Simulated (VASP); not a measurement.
# Sr3SnO (Pm-3m) in VASP: a series of runs

Runs on Sr3SnO. Level: PBE. Tasks: single point, relaxation of cell and atoms.

Program: VASP 6.6.1. These are calculated values, not measurements. Logs are shortened: lines on timing, memory, paths and dates and some standing lists are left out, and cuts for length are marked.

**1. Starting point**

It takes space group Pm-3m (No. 221, cubic). Conventional cell: a = 5.120 Å, b = 5.120 Å, c = 5.120 Å, α = 90.00°, β = 90.00°, γ = 90.00°. Sn (site symmetry m-3m) is surrounded by 12 Sr at 3.62 Å. Sr (site symmetry 4/mmm) is surrounded by 2 O at 2.56 Å. O (site symmetry m-3m) has 6 Sr at 2.56 Å as nearest neighbours.

**2. Single point, PBE**

Input file INCAR:

```
SYSTEM = Sr3SnO
PREC = Accurate
ENCUT = 520
EDIFF = 1E-6
ISMEAR = 0
SIGMA = 0.015
LREAL = .FALSE.
LASPH = .TRUE.
NELM = 100
ALGO = Normal
ISIF = 2
LWAVE = .FALSE.
LCHARG = .FALSE.
GGA = PE
NBANDS = 33
```

Input file KPOINTS:

```
regular mesh
0
G
  5 5 5
  0 0 0
```

Input file POSCAR:

```
Sr3SnO
1.0
    5.1200000000      0.0000000000      0.0000000000
    0.0000000000      5.1200000000      0.0000000000
    0.0000000000      0.0000000000      5.1200000000
Sn Sr O
1 3 1
Direct
    0.0000000000      0.0000000000      0.0000000000
    0.5000000000      0.5000000000      0.0000000000
    0.5000000000      0.0000000000      0.5000000000
    0.0000000000      0.5000000000      0.5000000000
    0.5000000000      0.5000000000      0.5000000000
```

Potentials or basis: VASP PAW PBE potentials, release 64 (Sn_d, Sr_sv, O).

Started as:

```sh
cat potpaw_PBE.64/Sn_d/POTCAR potpaw_PBE.64/Sr_sv/POTCAR potpaw_PBE.64/O/POTCAR > POTCAR
mpirun -np 1 vasp_std > vasp.out
```

OUTCAR:

```text
SYSTEM = Sr3SnO
   PREC = Accurate
   ENCUT = 520
   EDIFF = 1E-6
   ISMEAR = 0
   LREAL = .FALSE.
   LASPH = .TRUE.
   NELM = 100
   ISIF = 2
   GGA = PE

 ion  position               nearest neighbor table
   1  0.000  0.000  0.000-   2 3.62   3 3.62   4 3.62   3 3.62   4 3.62   2 3.62   4 3.62   4 3.62
                             2 3.62   3 3.62   3 3.62   2 3.62
   2  0.500  0.500  0.000-   5 2.56   5 2.56   4 3.62   1 3.62   3 3.62   4 3.62   3 3.62   1 3.62
                             3 3.62   3 3.62   1 3.62   4 3.62   4 3.62   1 3.62
   3  0.500  0.000  0.500-   5 2.56   5 2.56   4 3.62   1 3.62   1 3.62   2 3.62   2 3.62   4 3.62
                             2 3.62   2 3.62   1 3.62   4 3.62   1 3.62   4 3.62
   4  0.000  0.500  0.500-   5 2.56   5 2.56   3 3.62   1 3.62   1 3.62   2 3.62   1 3.62   3 3.62
                             1 3.62   2 3.62   3 3.62   2 3.62   2 3.62   3 3.62
   5  0.500  0.500  0.500-   2 2.56   3 2.56   4 2.56   2 2.56   3 2.56   4 2.56

  LATTYP: Found a simple cubic cell.
 ALAT       =     5.1200000000

  Lattice vectors:

 A1 = (   5.1200000000,   0.0000000000,   0.0000000000)
 A2 = (   0.0000000000,   5.1200000000,   0.0000000000)
 A3 = (   0.0000000000,   0.0000000000,   5.1200000000)

Analysis of symmetry for initial positions (statically):
=====================================================================
 Subroutine PRICEL returns:
 Original cell was already a primitive cell.

 Routine SETGRP: Setting up the symmetry group for a
 simple cubic supercell.

 Subroutine GETGRP returns: Found 48 space group operations
 (whereof 48 operations were pure point group operations)
 out of a pool of 48 trial point group operations.

The static configuration has the point symmetry O_h .

Analysis of symmetry for dynamics (positions and initial velocities):
=====================================================================
 Subroutine PRICEL returns:
 Original cell was already a primitive cell.

 Routine SETGRP: Setting up the symmetry group for a
 simple cubic supercell.

 Subroutine GETGRP returns: Found 48 space group operations
 (whereof 48 operations were pure point group operations)
 out of a pool of 48 trial point group operations.

The dynamic configuration has the point symmetry O_h .

 Subroutine INISYM returns: Found 48 space group operations
 (whereof 48 operations are pure point group operations),
 and found     1 'primitive' translations

----------------------------------------------------------------------------------------

[... 86 lines left out ...]
   NSW    =      0    number of steps for IOM
   IBRION =     -1    ionic relax: 0-MD 1-quasi-New 2-CG
   NFREE  =      0    steps in history (QN), initial steepest desc. (CG)
   ISIF   =      2    stress and relaxation
   ISYM   =      2    0-nonsym 1-usesym 2-fastsym
   POTIM  = 0.5000    time-step for ionic-motion
   TEBEG  =    0.0;   TEEND  =   0.0 temperature during run
   PSTRESS=    0.0 pullay stress
   NELECT =      50.0000    total number of electrons
   NUPDOWN=      -1.0000    fix difference up-down
   EMIN   =  10.00;   EMAX   =-10.00  energy-range for DOS
   EFERMI =   0.00;   METHOD = LEGACY
   ISMEAR =     0;   SIGMA  =   0.01  broadening in eV -4-tet -1-fermi 0-gaus
   EFERMI_NEDOS =   21; number of points for ismear=-14 and -15
   IALGO  =     38    algorithm
   IMIX   =      4    mixing-type and parameters
     AMIX     =   0.40;   BMIX     =  1.00
     AMIX_MAG =   1.60;   BMIX_MAG =  1.00
  volume/ion in A,a.u.               =      26.84       181.15
  Fermi-wavevector in a.u.,A,eV,Ry     =   1.177954  2.226010 18.879102  1.387575
  Thomas-Fermi vector in A             =   2.314291
   LORBIT       =      0    0 simple, 1 ext, 2 COOP (PROOUT), +10 PAW based schemes
   GGA     = PE    functional components
   LHFCALC =     F    Hartree Fock is set to
   AEXX    =    0.0000 exact exchange contribution
   IVDW    =     0    specifies the selected vdW correction
   LEPSILON=     F    determine dielectric tensor
   LRPA    =     F    only Hartree local field effects (RPA)
 non-spin polarized calculation
 Gauss-broadening in eV      SIGMA  =   0.01
  energy-cutoff  :      520.00
  volume of cell :      134.22
 maximum number of plane-waves:      3695
 NGX is ok and might be reduce to    40
   NGX = 19   NGY = 19   NGZ = 19

 number of electron      50.0000010 magnetization

 Free energy of the ion-electron system (eV)
  ---------------------------------------------------
  ext. energy  EPLUGINS =         0.00000000
  ---------------------------------------------------
  free energy    TOTEN  =       -21.22406524 eV

  energy without entropy =      -21.22388013  energy(sigma->0) =      -21.22397269

 E-fermi :   4.5384     XC(G=0):  -9.3469

 val. band max:        4.2736872548   @ k =   0.0000   0.0000   0.0000
 cond. band min:       4.5429218394   @ k =   0.0000   0.0000   0.0000
 fundamental gap:      0.2692345847
 Fermi energy:         4.5383532867

 k-point     1 :       0.0000    0.0000    0.0000
  band No.  band energies     occupation
      1     -31.4950      2.00000
      2     -31.3680      2.00000
      3     -31.3680      2.00000
      4     -16.0168      2.00000
      5     -16.0168      2.00000
      6     -16.0168      2.00000
[... 349 lines left out ...]
     32       8.0706      0.00000
     33       9.0053      0.00000

------------------------ aborting loop because EDIFF is reached ----------------------------------------

  FORCE on cell =-STRESS in cart. coord.  units (eV):
  Direction    XX          YY          ZZ          XY          YZ          ZX
  --------------------------------------------------------------------------------------
  -------------------------------------------------------------------------------------
  Total        1.3801517      1.3801517      1.3801517      0.0000000     -0.0000000      0.0000000
  in kB       16.4750796     16.4750796     16.4750796      0.0000000     -0.0000000      0.0000000
  external PRESSURE =      16.4750796 kB  Pullay stress =       0.0000000 kB

 VOLUME and BASIS-vectors are now :
 -----------------------------------------------------------------------------
  energy-cutoff  :      520.00
  volume of cell :      134.22
      direct lattice vectors                 reciprocal lattice vectors
     5.120000000  0.000000000  0.000000000     0.195312500  0.000000000  0.000000000
     0.000000000  5.120000000  0.000000000     0.000000000  0.195312500  0.000000000
     0.000000000  0.000000000  5.120000000     0.000000000  0.000000000  0.195312500

 POSITION                                       TOTAL-FORCE (eV/Angst)
 -----------------------------------------------------------------------------------
      0.00000      0.00000      0.00000         0.000000      0.000000      0.000000
      2.56000      2.56000      0.00000         0.000000      0.000000      0.000000
      2.56000      0.00000      2.56000         0.000000      0.000000      0.000000
      0.00000      2.56000      2.56000         0.000000      0.000000      0.000000
      2.56000      2.56000      2.56000         0.000000      0.000000      0.000000
 -----------------------------------------------------------------------------------
    total drift:                               -0.000000      0.000000     -0.000000

  FREE ENERGIE OF THE ION-ELECTRON SYSTEM (eV)
  ---------------------------------------------------
  free  energy   TOTEN  =       -21.2240652429 eV

  energy  without entropy=      -21.2238801281  energy(sigma->0) =      -21.22397269
```

OSZICAR:

```text
N       E                     dE             d eps       ncg     rms          rms(c)
DAV:   1     0.488497984241E+03    0.48850E+03   -0.23621E+04   660   0.162E+03
DAV:   2     0.401916049555E+02   -0.44831E+03   -0.42378E+03   693   0.440E+02
DAV:   3    -0.198941353309E+02   -0.60086E+02   -0.59123E+02   902   0.145E+02
DAV:   4    -0.238640729484E+02   -0.39699E+01   -0.39416E+01   968   0.322E+01
DAV:   5    -0.240624867048E+02   -0.19841E+00   -0.19820E+00  1096   0.649E+00    0.278E+01
DAV:   6    -0.213215389031E+02    0.27409E+01   -0.15650E+01   843   0.129E+01    0.243E+01
DAV:   7    -0.212496792248E+02    0.71860E-01   -0.14412E+00   900   0.512E+00    0.129E+01
DAV:   8    -0.212227166124E+02    0.26963E-01   -0.24215E-01   919   0.292E+00    0.955E-01
DAV:   9    -0.212227427402E+02   -0.26128E-04   -0.39538E-02   984   0.753E-01    0.350E-01
DAV:  10    -0.212240477591E+02   -0.13050E-02   -0.61957E-03   872   0.359E-01    0.211E-01
DAV:  11    -0.212240393275E+02    0.84316E-05   -0.75322E-04   936   0.112E-01    0.401E-02
DAV:  12    -0.212240650091E+02   -0.25682E-04   -0.10326E-04   992   0.495E-02    0.128E-02
DAV:  13    -0.212240652429E+02   -0.23378E-06   -0.54734E-06   856   0.120E-02
   1 F= -.21224065E+02 E0= -.21223973E+02  d E =-.185115E-03
```

Run time: 38 s. Hardware: 1 thread of Intel Xeon Platinum 8259CL at 2.50GHz (Skylake/Cascade Lake), shared host; peak memory 0.25 GiB.

Results:

```yaml
Free_energy: -21.2241 eV
Pressure: 1.6 GPa
Band_gap_on_the_k_mesh: none (metal or under the smearing width)
```

Levels at points of the mesh, in eV from the Fermi level:
| k point | band 22 | band 23 | band 24 | band 25 | band 26 | band 27 | band 28 | band 29 |
| --- | --- | --- | --- | --- | --- | --- | --- | --- |
| (0.00, 0.00, 0.00) | -3.58 | -0.26 | -0.26 | 0.00 | 0.00 | 0.00 | 0.50 | 0.50 |

**3. Relaxation of cell and atoms, PBE**

Input file INCAR:

```
PREC = Accurate
ENCUT = 580
EDIFF = 1E-6
ISMEAR = -1
SIGMA = 0.05
LREAL = F
LASPH = T
NELM = 80
ALGO = Fast
ISIF = 3
LWAVE = F
LCHARG = F
GGA = PE
IBRION = 2
NSW = 60
EDIFFG = -0.005
```

Input file KPOINTS:

```
regular mesh
0
Gamma
  5 5 5
```

POSCAR is that of step 2.

Potentials or basis: VASP PAW PBE potentials, release 64 (Sn, Sr_sv, O).

Started as:

```sh
cat potpaw_PBE.64/Sn/POTCAR potpaw_PBE.64/Sr_sv/POTCAR potpaw_PBE.64/O/POTCAR > POTCAR
mpirun -np 1 vasp_std > vasp.out
```

Run time: 2.2 min. Hardware: 1 thread of Intel Xeon Platinum 8259CL at 2.50GHz (Skylake/Cascade Lake), shared host; peak memory 0.27 GiB.

It converged, with:

```
Free energy                            : -21.2126 eV
Relaxed volume                         : 27.83 Å³/atom
Relaxed cell                           : a = 5.182 Å, b = 5.182 Å, c = 5.182 Å, α = 90.00°, β = 90.00°, γ = 90.00°
Space group after relaxing (to 0.05 Å) : Pm-3m (No. 221)
Energy gained by relaxing              : 5.1 meV/atom
Ionic steps                            : 3
Pressure after relaxing                : 0.0 GPa
Band gap on the k mesh                 : none (metal or under the smearing width)
```

Step by step:
| step | energy change (eV) | largest force (eV/Å) | pressure (GPa) | volume (Å³) |
| --- | --- | --- | --- | --- |
| 1 | 0.0000 | 0.0000 | 1.71 | 134.22 |
| 2 | -0.0249 | 0.0000 | -0.22 | 139.85 |
| 3 | -0.0254 | 0.0000 | 0.00 | 139.14 |

Final structure:
```
CELL_PARAMETERS angstrom
5.18180 0.00000 0.00000
0.00000 5.18180 0.00000
0.00000 0.00000 5.18180
ATOMIC_POSITIONS crystal
Sn 0.00000 0.00000 0.00000
Sr 0.50000 0.50000 0.00000
Sr 0.50000 0.00000 0.50000
Sr 0.00000 0.50000 0.50000
O 0.50000 0.50000 0.50000
```

Levels at points of the mesh, in eV from the Fermi level:
```tsv
k point	band 17	band 18	band 19	band 20	band 21	band 22	band 23	band 24
(0.00, 0.00, 0.00)	-3.48	-0.17	-0.17	0.05	0.05	0.05	0.61	0.61
```

PBE usually gives volumes a little too large and moduli too small. Zero-point motion and thermal expansion aren't in these numbers.

**4. For comparison**

An earlier run on the cell as given: functional PBE; potentials or basis VASP PAW PBE potentials, release 64 (Sn_d, Sr_sv, O); cutoff 520 eV; k mesh 5 × 5 × 5; occupations fermi-dirac, width 0.05 eV; no spin polarisation.

* Pressure: 1.6 GPa
* Band gap on the k mesh: none (metal or under the smearing width)

**5. Summary**

| task | potentials or basis | cell | cutoff (eV) | smearing | gap on the mesh (eV) | pressure (GPa) |
| --- | --- | --- | --- | --- | --- | --- |
| single point | VASP PAW PBE potentials, release 64 (Sn_d, Sr_sv, O) | as given | 520 | gaussian 0.015 eV | none | 1.6 |
| relaxation of cell and atoms | VASP PAW PBE potentials, release 64 (Sn, Sr_sv, O) | relaxed | 580 | fermi-dirac 0.05 eV | none | 0.0 |
| single point | VASP PAW PBE potentials, release 64 (Sn_d, Sr_sv, O) | as given | 520 | fermi-dirac 0.05 eV | none | 1.6 |

Alike in all rows: level PBE; no spin polarisation; k mesh 5 × 5 × 5.

Total energies depend on the potentials used, so only differences within one code and one set of settings carry meaning.
